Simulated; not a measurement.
A run of the program:

File input.yaml:

```yaml
crystal:
  lattice:
    - [3.8313174605, 0.0, 0.0]
    - [-1.9156587303, 3.3180182508, 0.0]
    - [0.0, 0.0, 6.3326220002]
  atoms:
    - { symbol: Si, position: [0.6666666667, 0.3333333333, 0.9369905] }
    - { symbol: Si, position: [0.3333333333, 0.6666666667, 0.4369905] }
    - { symbol: Si, position: [0.6666666667, 0.3333333333, 0.5630095] }
    - { symbol: Si, position: [0.3333333333, 0.6666666667, 0.0630095] }
hamiltonian:
  xc: pbe
  pseudopotentials: { kind: paw }
kpoints:
  mp_grid: { grid: [8, 8, 4] }
scf:
  occupations: { method: gaussian, width: 0.014 }
output:
  forces: true
  stress: true
  eigenvalues: true
```

Potentials or basis: built-in PAW.

The run is started by

```sh
$ dft run input.yaml --threads 2 --pin off --max-ram 5632MiB --backend cpu --events-out ev --progress --plain --runs-dir out
```

Hardware: 2 threads of Intel(R) Xeon(R) Processor @ 2.50GHz (Skylake/Cascade Lake), with other jobs on the host.

Estimate the wall time of this run.

Run time: 2.1 s on 2 threads of Intel(R) Xeon(R) Processor @ 2.50GHz (Skylake/Cascade Lake), with other jobs on the host, peak memory 0.35 GiB. Counts: scf iterations 6, plane waves 1581, k points 30, bands 12.
